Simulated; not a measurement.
**GaN: random displacements**

Aim: for GaN, see what random moves of the atoms cost.

Computed with an electronic-structure code (DFT r2SCAN, scalar-relativistic, plane waves, PAW, unless a step's input says otherwise).

## (1) Starting point

The structure is cubic, space group F-43m (No. 216). Conventional cell: a = 4.507 Å, b = 4.507 Å, c = 4.507 Å, α = 90.00°, β = 90.00°, γ = 90.00°. Around Ga (site symmetry -43m) lie 4 N at 1.95 Å. N (site symmetry -43m) has 4 Ga at 1.95 Å in its first shell of neighbours.

Coordinates:

```xyz
8
Lattice="4.5070 0.0000 0.0000 0.0000 -4.5070 0.0000 0.0000 0.0000 -4.5070" Properties=species:S:1:pos:R:3 pbc="T T T"
Ga    0.0000   -2.2535   -2.2535
Ga    2.2535    0.0000   -2.2535
Ga    2.2535   -2.2535    0.0000
Ga    0.0000    0.0000    0.0000
N     3.3803   -3.3803   -3.3803
N     1.1268   -1.1268   -3.3803
N     1.1268   -3.3803   -1.1268
N     3.3803   -1.1268   -1.1268
```

It goes back to an entry of the Materials Project.

No relaxation comes first: the listed cell is the starting point.

## (2) Zero of energy

The cell is repeated 4 times, 8 atoms in all. Reference values: F = -16705.4905 eV; pressure -1.18 GPa; largest force 0.000 eV/Å; gap on the mesh 2.13 eV. It was computed beforehand with the settings of the runs below.

## (3) Next: random displacements

All atoms are moved at random with no net shift, in some cells together with a random strain.

## (4) rms move = 0.095 Å

input.yaml reads:

```yaml
crystal:
  lattice:
    - [4.5507673433, 0.0014345211, 0.0353066178]
    - [-0.0014345211, -4.6021388875, 0.0918053315]
    - [-0.0353066178, 0.0918053315, -4.4629778977]
  atoms:
    - { symbol: Ga, position: [0.007094885, 0.5011698914, 0.4982578712] }
    - { symbol: Ga, position: [0.4677580168, -0.0014040831, 0.4832419164] }
    - { symbol: Ga, position: [0.5187825363, 0.4915677648, 0.009468531] }
    - { symbol: Ga, position: [0.0170959733, 0.017185786, 0.0112650132] }
    - { symbol: "N", position: [0.7351461615, 0.7412563267, 0.7552691229] }
    - { symbol: "N", position: [0.2355106587, 0.2555057738, 0.7430431651] }
    - { symbol: "N", position: [0.2533873642, 0.7431799375, 0.245182484] }
    - { symbol: "N", position: [0.7652244042, 0.2515386029, 0.2542718962] }
basis:
  ecutwfc: 500
kpoints:
  mp_grid: { grid: [6, 6, 6] }
hamiltonian:
  xc: r2scan
scf:
  occupations: { method: gaussian, width: 0.05 }
output:
  forces: true
  stress: true
  eigenvalues: true
```

Started as:

```sh
dft run input.yaml --threads 2 --pin off --max-ram 5120MiB --backend cpu --events-out ev --progress --plain --runs-dir out
```

The log of the run (excerpt; [...] marks lines left out):

```text
Warning: RAYON_NUM_THREADS=2 ignored (pool sized by the plan → 2); use --threads N
[...]
Pseudopotentials: kind: paw
Pseudopotential: Ga, paw, valence charge 13, recommended cutoff 500 eV (meta_gga), Ga.paw
Pseudopotential: N, paw, valence charge 5, recommended cutoff 500 eV (meta_gga), N.paw
Functional definition: r2SCAN
[...]
Crystal: 8 atoms, lattice volume = 93.425 Å³
Basis set: ecut = 500 eV, 2387 PW (Γ), exchange–correlation on 144×144×144 points (64 copies of the dense FFT grid, shifted against one another)
Bands: 44, of which v1, the nominal top of the filled ones, is band 36 counted from 1 (35 counted from 0)
Symmetry: 1 space group operations
Space group: P1 (ITA 1), of the structure as read, at distance tolerance 4.5e-5 Å
k-points: 112 of 216 (time reversal used)
[...]
SCF iter   1: F=—  HF=-16704.580739 eV  |F-HF|=—  |Δ(HF+E_count)|=         —  Δρ=1.23e-2  dr2=5.72e-2  dr2_τ=3.59e-1  ethr=1.77e-3  ⟨swp⟩=6.2  Hψ=18260  notcnv=0  defer=20
[...]
SCF iter   9: F=-16704.696589 eV  HF=-16704.696589 eV  |F-HF|=4.64e-9  |Δ(HF+E_count)|=   1.85e-8  Δρ=3.10e-6  dr2=9.04e-9  dr2_τ=1.14e-10  ethr=1.39e-10  ⟨swp⟩=4.0  Hψ=16913  notcnv=0
[...]
SCF converged after 9 iterations
Free energy (F): -16704.696589 eV
[...]
E sigma→0 (E₀):  -16704.696589 eV
Fermi energy:    10.075741 eV
[...]
--- Forces (eV/Å), atoms counted from 1 ---
  atom   1  Ga    -0.90180188    -1.18309934    -0.85440631
  atom   2  Ga     2.78462092    -0.46860576    -1.96431554
  atom   3  Ga    -0.37792582    -0.36774833     1.01939969
  atom   4  Ga    -1.26720326     1.62621648     1.39811847
  atom   5  N      0.86162931    -1.09486726     0.48270462
  atom   6  N      1.23305652     0.36532626    -0.68585295
  atom   7  N     -0.90886622     0.51132964     0.68740225
  atom   8  N     -1.42350150     0.61146333    -0.08306015
[...]
--- Stress (GPa, compression-positive) ---
       -4.010641      -0.476023      -3.247425
       -0.476025      -4.094941       6.731444
       -3.247426       6.731444      -0.210497
  P = ⅓ Tr σ = -2.7720 GPa (-27.720 kbar)
--- Band table (eV; the first three rows and the last of 112) ---
[...]
```

Wall time 1.9 min (2 threads of Arm Neoverse N1, shared host); peak memory 0.76 GiB.

## (5) rms move = 0.059 Å

input.yaml reads:

```yaml
crystal:
  lattice:
    - [4.3601949451, 0.0747655325, -0.0590808407]
    - [-0.0747655325, -4.497683398, 0.0331351918]
    - [0.0590808407, 0.0331351918, -4.5114539301]
  atoms:
    - { symbol: Ga, position: [0.0113171041, 0.5057765119, 0.5104032597] }
    - { symbol: Ga, position: [0.4948541753, -0.0043713965, 0.5068324258] }
    - { symbol: Ga, position: [0.5059644746, 0.4948921002, -0.0017778878] }
    - { symbol: Ga, position: [0.0094472057, -0.0027227889, -0.0062217899] }
    - { symbol: "N", position: [0.73384504, 0.7439852321, 0.7515316992] }
    - { symbol: "N", position: [0.2534151387, 0.2539952374, 0.7541453467] }
    - { symbol: "N", position: [0.2479687795, 0.7657108642, 0.2407271122] }
    - { symbol: "N", position: [0.7431880819, 0.2427342394, 0.244359834] }
basis:
  ecutwfc: 500
kpoints:
  mp_grid: { grid: [6, 6, 6] }
hamiltonian:
  xc: r2scan
scf:
  occupations: { method: gaussian, width: 0.05 }
output:
  forces: true
  stress: true
  eigenvalues: true
```

Started as:

```sh
dft run input.yaml --threads 2 --pin off --max-ram 5120MiB --backend cpu --events-out ev --progress --plain --runs-dir out
```

The log of the run (excerpt; [...] marks lines left out):

```text
Warning: RAYON_NUM_THREADS=2 ignored (pool sized by the plan → 2); use --threads N
[...]
[... 4 set-up lines as earlier in the session ...]
[...]
Crystal: 8 atoms, lattice volume = 88.428 Å³
Basis set: ecut = 500 eV, 2243 PW (Γ), exchange–correlation on 128×144×144 points (64 copies of the dense FFT grid, shifted against one another)
Bands: 44, of which v1, the nominal top of the filled ones, is band 36 counted from 1 (35 counted from 0)
[... 2 set-up lines as earlier in the session ...]
k-points: 112 of 216 (time reversal used)
[...]
SCF converged after 8 iterations
Free energy (F): -16705.038709 eV
[...]
E sigma→0 (E₀):  -16705.038709 eV
Fermi energy:    11.134575 eV
[...]
--- Forces (eV/Å), atoms counted from 1 ---
  atom   1  Ga    -0.91075037     0.50204732     1.12222318
  atom   2  Ga     0.62674560    -0.32632494     0.53733911
  atom   3  Ga    -0.31942372     0.15364848    -1.55851856
  atom   4  Ga    -1.38276632    -0.11029486    -0.60665348
  atom   5  N      1.48470349    -0.88552006     0.75607308
  atom   6  N     -0.42091170    -0.05956172     0.83367732
  atom   7  N      0.07903298     1.39123268    -0.54357806
  atom   8  N      0.84336225    -0.66520227    -0.54058576
[...]
--- Stress (GPa, compression-positive) ---
        9.050857      -6.698827       4.757770
       -6.698828       5.796902      -0.083803
        4.757773      -0.083802       5.154242
  P = ⅓ Tr σ = 6.6673 GPa (66.673 kbar)
--- Band table (eV; the first three rows and the last of 112) ---
[...]
```

It took 89 s on 2 threads of Arm Neoverse N1, shared host; peak memory 0.72 GiB.

## (6) At rms move = 0.273 Å

input.yaml reads:

```yaml
crystal:
  lattice:
    - [4.6468704961, 0.0930015904, -0.0258510721]
    - [-0.0930015904, -4.5503054735, 0.0458267243]
    - [0.0258510721, 0.0458267243, -4.6762299854]
  atoms:
    - { symbol: Ga, position: [-0.0521239554, 0.530715975, 0.4973089539] }
    - { symbol: Ga, position: [0.5596683107, 0.0097361648, 0.5453224158] }
    - { symbol: Ga, position: [0.457106609, 0.5055824467, -0.0444963015] }
    - { symbol: Ga, position: [-0.0238691792, -0.0053560209, 0.0483976167] }
    - { symbol: "N", position: [0.7875782687, 0.7136970838, 0.7596455294] }
    - { symbol: "N", position: [0.2597864051, 0.1886260462, 0.6965970302] }
    - { symbol: "N", position: [0.2489837216, 0.7781067206, 0.2782892326] }
    - { symbol: "N", position: [0.7628698195, 0.2788915838, 0.2189355229] }
basis:
  ecutwfc: 500
kpoints:
  mp_grid: { grid: [6, 6, 6] }
hamiltonian:
  xc: r2scan
scf:
  occupations: { method: gaussian, width: 0.05 }
output:
  forces: true
  stress: true
  eigenvalues: true
```

Started as:

```sh
dft run input.yaml --threads 2 --pin off --max-ram 5120MiB --backend cpu --events-out ev --progress --plain --runs-dir out
```

The log of the run (excerpt; [...] marks lines left out):

```text
[...]
SCF converged after 9 iterations
Free energy (F): -16701.063314 eV
[...]
E sigma→0 (E₀):  -16701.063314 eV
Fermi energy:    9.066433 eV
[...]
--- Forces (eV/Å), atoms counted from 1 ---
  atom   1  Ga     5.80007875     3.65261126     5.09626877
  atom   2  Ga    -0.54955583     1.07463507     2.98696574
  atom   3  Ga    -0.30565006     0.86172601    -1.67035040
  atom   4  Ga     3.03226887     0.57752255     1.75673398
  atom   5  N     -4.42640535    -4.42105313    -4.54174933
  atom   6  N     -2.11495634    -3.53587709    -3.68742671
  atom   7  N      0.39516641     1.55058573     1.44318324
  atom   8  N     -1.83091033     0.23988278    -1.38358318
[...]
--- Stress (GPa, compression-positive) ---
       -7.102359       3.533566       9.704696
        3.533565      -1.788170       8.787541
        9.704696       8.787540      -4.268226
  P = ⅓ Tr σ = -4.3863 GPa (-43.863 kbar)
--- Band table (eV; the first three rows and the last of 112) ---
[...]
```

Wall time 1.9 min (2 threads of Arm Neoverse N1, shared host); peak memory 0.78 GiB.

## (7) At rms move = 0.048 Å

input.yaml reads:

```yaml
crystal:
  lattice:
    - [4.5320751303, -0.0127231485, 0.1296913693]
    - [0.0127231485, -4.3853202971, -0.0595046006]
    - [-0.1296913693, -0.0595046006, -4.5618400002]
  atoms:
    - { symbol: Ga, position: [-0.010126761, 0.4977854551, 0.4948196731] }
    - { symbol: Ga, position: [0.4965548256, -0.0060810112, 0.5011282694] }
    - { symbol: Ga, position: [0.4962990657, 0.5031819876, 0.0033074852] }
    - { symbol: Ga, position: [0.0149800003, 0.0062150776, -0.0048905065] }
    - { symbol: "N", position: [0.7599563628, 0.749503516, 0.7522662936] }
    - { symbol: "N", position: [0.2495311912, 0.2472837442, 0.7548344217] }
    - { symbol: "N", position: [0.2391917059, 0.7590723949, 0.2516189436] }
    - { symbol: "N", position: [0.7536136094, 0.2430388358, 0.2469154198] }
basis:
  ecutwfc: 500
kpoints:
  mp_grid: { grid: [6, 6, 6] }
hamiltonian:
  xc: r2scan
scf:
  occupations: { method: gaussian, width: 0.05 }
output:
  forces: true
  stress: true
  eigenvalues: true
```

Started as:

```sh
dft run input.yaml --threads 2 --pin off --max-ram 5120MiB --backend cpu --events-out ev --progress --plain --runs-dir out
```

The log of the run (excerpt; [...] marks lines left out):

```text
[...]
SCF converged after 8 iterations
Free energy (F): -16705.081841 eV
[...]
E sigma→0 (E₀):  -16705.081841 eV
Fermi energy:    10.662555 eV
[...]
--- Forces (eV/Å), atoms counted from 1 ---
  atom   1  Ga     0.33200798    -0.38552657    -0.33643905
  atom   2  Ga     0.33254938    -0.70350332    -0.10010469
  atom   3  Ga     0.24916880    -0.36816034     0.15407931
  atom   4  Ga    -1.72113680    -0.31167231     0.13290197
  atom   5  N     -0.56524831     0.41802037    -0.06760807
  atom   6  N      0.65035562    -0.40742333     0.82606612
  atom   7  N      1.15222651     1.57641716    -0.51001097
  atom   8  N     -0.42994755     0.18180731    -0.09888115
[...]
--- Stress (GPa, compression-positive) ---
        0.913011       0.629797     -10.900031
        0.629796       4.797142      -5.490699
      -10.900031      -5.490698       0.629916
  P = ⅓ Tr σ = 2.1134 GPa (21.134 kbar)
--- Band table (eV; the first three rows and the last of 112) ---
[...]
```

It took 91 s on 2 threads of Arm Neoverse N1, shared host; peak memory 0.73 GiB.

## (8) At rms move = 0.102 Å

input.yaml reads:

```yaml
crystal:
  lattice:
    - [4.5525948921, -0.0082052547, 0.0029495304]
    - [0.0082052547, -4.45660616, -0.0293635798]
    - [-0.0029495304, -0.0293635798, -4.5521312141]
  atoms:
    - { symbol: Ga, position: [-0.0018184326, 0.4937681904, 0.5046260254] }
    - { symbol: Ga, position: [0.47902715, -0.0029814035, 0.4893949688] }
    - { symbol: Ga, position: [0.5189874905, 0.4795958304, -0.0062648017] }
    - { symbol: Ga, position: [-0.0012098514, 0.02640142, -0.0033629216] }
    - { symbol: "N", position: [0.7556893414, 0.7335385858, 0.7318365142] }
    - { symbol: "N", position: [0.2364618076, 0.2561614409, 0.7571834434] }
    - { symbol: "N", position: [0.271152473, 0.7619791372, 0.2678984571] }
    - { symbol: "N", position: [0.7417100213, 0.2515367988, 0.2586883145] }
basis:
  ecutwfc: 500
kpoints:
  mp_grid: { grid: [6, 6, 6] }
hamiltonian:
  xc: r2scan
scf:
  occupations: { method: gaussian, width: 0.05 }
output:
  forces: true
  stress: true
  eigenvalues: true
```

Started as:

```sh
dft run input.yaml --threads 2 --pin off --max-ram 5120MiB --backend cpu --events-out ev --progress --plain --runs-dir out
```

The log of the run (excerpt; [...] marks lines left out):

```text
[...]
SCF converged after 8 iterations
Free energy (F): -16704.442023 eV
[...]
E sigma→0 (E₀):  -16704.442023 eV
Fermi energy:    10.298587 eV
[...]
--- Forces (eV/Å), atoms counted from 1 ---
  atom   1  Ga     0.56644648    -0.97525302     1.21442881
  atom   2  Ga     2.31382684    -1.11754349    -2.47541000
  atom   3  Ga    -1.21452180    -2.12931247     0.08341935
  atom   4  Ga    -0.51583124     2.76108948    -0.93268391
  atom   5  N     -0.76063950    -1.74931555    -1.64222843
  atom   6  N      1.65034797     0.12494612     0.52780832
  atom   7  N     -2.91558940     2.50698256     3.17309830
  atom   8  N      0.87595905     0.57837192     0.05156415
[...]
--- Stress (GPa, compression-positive) ---
        0.686602      -1.708151      -2.212936
       -1.708153       2.793497      -0.563631
       -2.212938      -0.563630       0.924200
  P = ⅓ Tr σ = 1.4681 GPa (14.681 kbar)
--- Band table (eV; the first three rows and the last of 112) ---
[...]
```

Wall time 97 s (2 threads of Arm Neoverse N1, shared host); peak memory 0.76 GiB.

## (9) rms move = 0.296 Å

input.yaml reads:

```yaml
crystal:
  lattice:
    - [4.507001215, 0.0, 0.0]
    - [0.0, -4.507001215, 0.0]
    - [0.0, 0.0, -4.507001215]
  atoms:
    - { symbol: Ga, position: [-0.0448315734, 0.5457825765, 0.4929099998] }
    - { symbol: Ga, position: [0.5606605187, 0.0022892481, 0.5766078746] }
    - { symbol: Ga, position: [0.5513117104, 0.5155025047, -0.0151358256] }
    - { symbol: Ga, position: [0.0023884803, -0.0368149468, 0.0349037068] }
    - { symbol: "N", position: [0.7820876845, 0.7403326541, 0.7568788718] }
    - { symbol: "N", position: [0.254787779, 0.2096666956, 0.7120160387] }
    - { symbol: "N", position: [0.1628860678, 0.7817895357, 0.2232052748] }
    - { symbol: "N", position: [0.7307093328, 0.2414517322, 0.218614059] }
basis:
  ecutwfc: 500
kpoints:
  mp_grid: { grid: [6, 6, 6] }
hamiltonian:
  xc: r2scan
scf:
  occupations: { method: gaussian, width: 0.05 }
output:
  forces: true
  stress: true
  eigenvalues: true
```

Started as:

```sh
dft run input.yaml --threads 2 --pin off --max-ram 5120MiB --backend cpu --events-out ev --progress --plain --runs-dir out
```

The log of the run (excerpt; [...] marks lines left out):

```text
Warning: RAYON_NUM_THREADS=2 ignored (pool sized by the plan → 2); use --threads N
[...]
[... 4 set-up lines as earlier in the session ...]
[...]
Crystal: 8 atoms, lattice volume = 91.551 Å³
Basis set: ecut = 500 eV, 2325 PW (Γ), exchange–correlation on 144×144×144 points (64 copies of the dense FFT grid, shifted against one another)
Bands: 44, of which v1, the nominal top of the filled ones, is band 36 counted from 1 (35 counted from 0)
[... 2 set-up lines as earlier in the session ...]
k-points: 112 of 216 (time reversal used)
[...]
SCF converged after 9 iterations
Free energy (F): -16694.977798 eV
[...]
E sigma→0 (E₀):  -16694.977798 eV
Fermi energy:    10.440300 eV
[...]
--- Forces (eV/Å), atoms counted from 1 ---
  atom   1  Ga     5.56110225     6.13444139     4.60217846
  atom   2  Ga    -2.87655926    -3.00400222     4.55461403
  atom   3  Ga    -5.68750632     2.48660727    -1.26211801
  atom   4  Ga   -12.56186629   -20.56536982    18.26183041
  atom   5  N     -1.99102055    -1.72839638    -2.40762811
  atom   6  N     -1.61699989    -3.02323437    -2.12277481
  atom   7  N     18.55690194    19.50188664   -18.87845806
  atom   8  N      0.61599494     0.19803420    -2.74763015
[...]
--- Stress (GPa, compression-positive) ---
       29.784904      29.096991     -20.451451
       29.096992      39.299614     -24.547308
      -20.451447     -24.547303      45.825880
  P = ⅓ Tr σ = 38.3035 GPa (383.035 kbar)
--- Band table (eV; the first three rows and the last of 112) ---
[...]
```

Wall time 1.9 min (2 threads of Arm Neoverse N1, shared host); peak memory 0.76 GiB.

## (10) rms move = 0.171 Å

input.yaml reads:

```yaml
crystal:
  lattice:
    - [4.8875616795, 0.1770183773, 0.0469133609]
    - [-0.1770183773, -4.6368526344, 0.0073068861]
    - [-0.0469133609, 0.0073068861, -4.5323076302]
  atoms:
    - { symbol: Ga, position: [-0.0285503852, 0.4627104054, 0.478801219] }
    - { symbol: Ga, position: [0.515901044, -0.0124351355, 0.5273079506] }
    - { symbol: Ga, position: [0.5133667808, 0.4699746931, 0.0062094703] }
    - { symbol: Ga, position: [0.0035291342, 0.0017466973, -0.0003750395] }
    - { symbol: "N", position: [0.7624770782, 0.79033868, 0.7556720913] }
    - { symbol: "N", position: [0.2489118567, 0.2265883169, 0.7502602945] }
    - { symbol: "N", position: [0.2379802239, 0.7910324489, 0.2105140505] }
    - { symbol: "N", position: [0.7463842673, 0.2700438938, 0.2716099634] }
basis:
  ecutwfc: 500
kpoints:
  mp_grid: { grid: [6, 6, 6] }
hamiltonian:
  xc: r2scan
scf:
  occupations: { method: gaussian, width: 0.05 }
output:
  forces: true
  stress: true
  eigenvalues: true
```

Started as:

```sh
dft run input.yaml --threads 2 --pin off --max-ram 5120MiB --backend cpu --events-out ev --progress --plain --runs-dir out
```

The log of the run (excerpt; [...] marks lines left out):

```text
[...]
SCF converged after 9 iterations
Free energy (F): -16701.752432 eV
[...]
E sigma→0 (E₀):  -16701.752432 eV
Fermi energy:    8.545835 eV
[...]
--- Forces (eV/Å), atoms counted from 1 ---
  atom   1  Ga     6.32475230    -5.55654564    -4.23658472
  atom   2  Ga    -2.36864212    -0.24874805     1.66364080
  atom   3  Ga    -1.43924396    -2.09123699     0.76415289
  atom   4  Ga     0.20545565    -0.77890400    -0.21849707
  atom   5  N     -1.25026203     3.30145950     0.43123321
  atom   6  N      0.58308856    -1.82056935     0.62503111
  atom   7  N      2.10020580     3.04734350    -3.06284968
  atom   8  N     -4.15534465     4.14719058     4.03384621
[...]
--- Stress (GPa, compression-positive) ---
       -9.955768     -11.490550      -9.945377
      -11.490550      -7.869991       4.288384
       -9.945378       4.288383      -3.200209
  P = ⅓ Tr σ = -7.0087 GPa (-70.087 kbar)
--- Band table (eV; the first three rows and the last of 112) ---
[...]
```

Wall time 1.9 min (2 threads of Arm Neoverse N1, shared host); peak memory 0.8 GiB.

## (11) Results of the scan

All points in order; energies are free energies above the reference cell:

```
rms move (Å)  ΔE (meV/atom)  largest force (eV/Å)  shortest distance (Å)  pressure (GPa)  gap on the mesh (eV)
       0.000            0.0                  0.00                   1.95            -1.2                  2.13
       0.048           51.1                  2.02                   1.83             2.1                  1.97
       0.059           56.5                  1.89                   1.84             6.7                  2.03
       0.095           99.2                  3.44                   1.82            -2.8                  1.53
       0.102          131.1                  4.99                   1.74             1.5                  1.82
       0.171          467.3                  9.42                   1.64            -7.0                  0.73
       0.273          553.4                  8.54                   1.66            -4.4                  0.77
       0.296         1314.1                 32.88                   1.38            38.3                  0.87
```

## (12) Outcome

| quantity | value |
| --- | --- |
| costliest cell | 1314.1 meV/atom at an rms move of 0.296 Å |

**Reading.** The cost runs from 51.1 to 1314.1 meV/atom. Energy over the square of the rms move lies between 7.4 and 22.0 eV/Å² per atom; a harmonic solid under isotropic random moves would keep it roughly constant, while strain and close contacts change it. The gap on the mesh stays between 0.73 and 2.13 eV. Where forces pass 15 eV/Å atoms stand far too close, the PAW spheres overlap strongly and those numbers are rough.
